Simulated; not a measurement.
Two states of GdMg

```
Mg Gd
1.0
     3.81670    0.00000    3.81670
     0.00000    3.81670    0.00000
     3.81670    0.00000   -3.81670
Mg Gd
2 2
Direct
  0.00000 0.50000 0.50000
  0.50000 0.50000 0.00000
  0.00000 0.00000 0.00000
  0.50000 0.00000 0.50000
```

Method: PBE, with U = 6.4 eV and J = 0.71 eV on Gd f (all-electron-ortho-atomic projectors); PAW, plane waves to 420 eV, 5×6×5 Γ-centred mesh, fermi-dirac occupations (width 0.1 eV), atoms fixed.

State A: Gd3 up, Gd4 up (collinear spin). State B: Gd3 up, Gd4 down (collinear spin).

**Question.** Compare the two self-consistent states.

**Answer.** State A is lower by 11.5 meV an atom at zero smearing; in free energy at this smearing B lies +6.0 meV an atom from A.

| state | free energy (meV/atom) | largest moment in a small sphere (μB) | net moment (μB/cell) | gap on mesh (eV) | pressure (GPa) | largest force (eV/Å) |
| --- | --- | --- | --- | --- | --- | --- |
| A | 0.0 | 7.36 | 15.61 | metal | 0.5 | 0.00 |
| B | 6.0 | 7.34 | 0.00 | metal | 0.4 | 0.00 |

Origin: a database entry at a rescaled volume.

Run times: of two timed runs behind this (inputs of 4 atoms), the shorter took 33 s of wall time and the longer 3.1 min, on one thread (processor not recorded). The program was a development build.
